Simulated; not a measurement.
**A vibration from a frozen displacement in AlAs**

The calculation used an electronic-structure code, DFT LDA, scalar-relativistic, plane waves, PAW. Cutoff 420 eV, Γ-centred 12×12×4 k-points, Gaussian smearing of 0.05 eV. No spin polarisation. Energies are free energies at this smearing, counted from the undisturbed cell; pressure is positive in compression.

The starting cell (as given, not relaxed at this level; it stands at -1.7 GPa; this wurtzite form isn't the usual structure):

```
CELL_PARAMETERS angstrom
4.00239 0.00000 0.00000
-2.00120 3.46617 0.00000
0.00000 0.00000 6.57780
ATOMIC_POSITIONS crystal
Al 0.33333 0.66667 0.00068
Al 0.66667 0.33333 0.50068
As 0.33333 0.66667 0.37532
As 0.66667 0.33333 0.87532
```

Every As atom is moved by x along the Cartesian unit vector (-0.500, -0.866, 0.000); the cell and all other atoms stay fixed. The cell's volume is 91.25 Å³; the moved atoms weigh 149.843 u together and the others 53.963 u. Some rows repeat others by symmetry and weren't run.

```csv
x (Å),ΔE (meV/cell),total force on the moved atoms along the move (eV/Å),pressure (GPa)
-0.5000,2318.59,9.7268,5.5218
-0.4375,1755.00,8.3221,3.7218
-0.3750,1276.70,6.9954,2.2155
-0.3125,879.21,5.7339,0.9825
-0.2500,558.86,4.5253,0.0032
-0.1875,312.69,3.3582,-0.7394
-0.1250,138.44,2.2218,-1.2598
-0.0625,34.53,1.1059,-1.5678
0.0000,0.00,0.0000,-1.6698
0.0625,34.53,-1.1059,-1.5678
0.1250,138.44,-2.2218,-1.2598
0.1875,312.69,-3.3582,-0.7394
0.2500,558.86,-4.5253,0.0032
0.3125,879.21,-5.7339,0.9825
0.3750,1276.70,-6.9954,2.2155
0.4375,1755.00,-8.3221,3.7218
0.5000,2318.59,-9.7268,5.5218
```

Problem. What frequency belongs to this motion?

Solution. The force constant is k = −dF/dx = 17.694 eV/Å², from the parabola through x = -0.0625, 0 and 0.0625. In every cell the moved atoms swing against the rest, so the mass is μ = m₁m₂/(m₁ + m₂) = 39.675 u, and ν̃ = 521.5 cm⁻¹ × √(|k|/μ) = 348 cm⁻¹, at this cell's pressure of -1.7 GPa. To first order in x, and within 1 %, the force on every atom lies along the move and, within each of the two groups, in proportion to the atom's mass, so this is itself a mode at the zone centre of this cell, taken without macroscopic field (the transverse frequency in a polar insulator).

Problem. How far does the harmonic law reach?

Solution. At x = -0.500 Å, kx²/2 = 2211.79 meV against the computed 2318.59 meV (+4.8 %): the well is still close to harmonic there.

Problem. The pressure changes with x². What does that say about the frequency under compression?

Solution. With E = k(V)x²/2, k ∝ V^(−2γ) and x scaling with the cell as V^(1/3), P − P0 = −∂E/∂V = (2γ − 2/3) ΔE/V. At x = 0.1250 Å, V(P − P0) = 91.25 × 0.40999 / 160.2 eV = 233.52 meV and ΔE = 138.44 meV, so γ = 1/3 + V(P − P0)/(2ΔE) = 1.18. This is the Grüneisen parameter of the motion under uniform scaling of the cell: shrinking the cell evenly by 1 % in volume raises the frequency by about 1.18 %.

Cost: 9 runs of about 6.6 core-minutes in all, on Intel Xeon Processor @ 2.50GHz (Skylake/Cascade Lake) (shared hosts).